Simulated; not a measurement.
TiAu: the change of pressure with volume scale

All results are calculated. Periodic Kohn-Sham DFT of a crystal at fixed atoms, scaled to volume_scale times the given cell; pressure positive in compression, energy less spherical unpolarised free atoms, largest_vzz the field gradient of largest size among the nuclei.

The cell before it is scaled or strained (space group Pm-3m, No. 221):
```
CELL_PARAMETERS angstrom
3.25400 0.00000 0.00000
0.00000 3.25400 0.00000
0.00000 0.00000 3.25400
ATOMIC_POSITIONS crystal
Ti 0.50000 0.50000 0.50000
Au 0.00000 0.00000 0.00000
```

Settings of every row: method frozen-core PAW; functional PBE; relativity scalar; k mesh 10x10x10; filling fermi-dirac; smearing width 0.08 eV; wave cutoff 420 eV; paw set soft_2.

Atom start moment: 0 on all atoms.

Limits: no spin-orbit coupling on heavy atoms.

```
row  volume scale  V (Å³/atom)  pressure (GPa)
  1        0.9405       16.202          11.869
  2          0.97       16.711               ?
  3             1       17.228           1.434
  4          1.03       17.744          -2.625
  5          1.06       18.261          -6.037
```

Question: what pressure should row 2 give?

Worked fit of pressure. Take u = (V_r/V)^(2/3) − 1 with V_r = 17.486 Å³ an atom, which is twice the finite (Eulerian) strain; such expansions in the strain, on which the Birch-Murnaghan equation of state is built, carry the rest volume and the bulk modulus. The shown rows have u = 0.05216, 0.00996, -0.00972, -0.0285. Least squares give pressure = −0.6844 + 206.449 × u + 655.92 × u² GPa; a straight line predicts inner rows, each left out in turn, worse (root mean square 0.65 against 0.0083 GPa). The rows lie off it by 0.000, -0.003, 0.004, -0.002. The pressure vanishes at u = 0.0033, or V = 17.4 Å³ an atom, and there the bulk modulus at fixed shape and fractions is B = −V dP/dV = (2/3)(1 + u) dP/du = 141 GPa. The withheld row has u = 0.03068, so the fit gives −0.6844 + 206.449 × (0.03068) + 655.92 × (0.03068)² = 6.267 GPa.

The calculation gave 6.255 GPa. The fit lies 0.012 GPa (0.067 % of the column's range) above it; its largest miss of a shown row is 0.004 GPa.

Cost: 5 timed runs behind this (inputs of 2 atoms) took 3.6 to 14 s of wall time each (median 4.5 s), on one thread of AMD EPYC 7R13 (Zen 3). Launch command: `dft run input.yaml --threads 1 --pin off --max-ram 2048MiB --backend cpu --events-out ev --progress --plain --runs-dir out`. The hosts were shared with other jobs. The program was a development build.
